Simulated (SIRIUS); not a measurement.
Runs of SIRIUS 7.12.0 on CdO (Monteponite). Symmetry: Fm-3m, No. 225, cubic system. The conventional cell has a = 4.699 Å, b = 4.699 Å, c = 4.699 Å, α = 90.00°, β = 90.00°, γ = 90.00°. Cd (site symmetry m-3m) is surrounded by 6 O at 2.35 Å. Around O (site symmetry m-3m) lie 6 Cd at 2.35 Å. 

```csv
task,level,potentials or basis,cell,k mesh,smearing,valence relativity,reference energy of the basis,coordinate units,start of the SCF,gap on the mesh (eV),V0 of scaled cells (Å³/atom),B0 (GPa)
single point,BLYP,"all-electron FP-LAPW (Koelling-Harmon valence), apw+lo standard",cell strained at random,10 × 10 × 10,gaussian 0.1 eV,koelling_harmon,0.2 Ha,lattice,LDA density,none,-,-
single point,PBE,"all-electron FP-LAPW, apw+lo standard",atoms moved at random,8 × 8 × 8,fermi-dirac 0.05 eV,iora,0.19 Ha,-,LDA density,none,-,-
equation of state,PBEsol,"all-electron FP-LAPW, apw+lo standard",as given,10 × 10 × 10,fermi-dirac 0.05 eV,iora,-,-,-,-,(a),146
equation of state,LDA,"all-electron FP-LAPW, apw+lo standard",as given,10 × 10 × 10,fermi-dirac 0.05 eV,iora,-,-,-,-,12.44,162
```

Alike in all rows: no spin polarisation; cutoff (eV) 276.

Q: Estimate the missing entries.

A: (a) 12.90.

A k mesh can miss the band edges, and the runs leave out spin-orbit coupling on Cd.

A gap of «none» marks a metal or a gap under the smearing width.

Wall time of the runs with 2 atoms in the input: BLYP single point, 8.7 min; PBE single point, 10 min; LDA equation of state, 10 min; PBEsol equation of state, 11 min. They ran on one thread of various Arm Neoverse processors. The times give a sense of scale, and aren't a controlled comparison. The hosts were shared, so the times are rough.
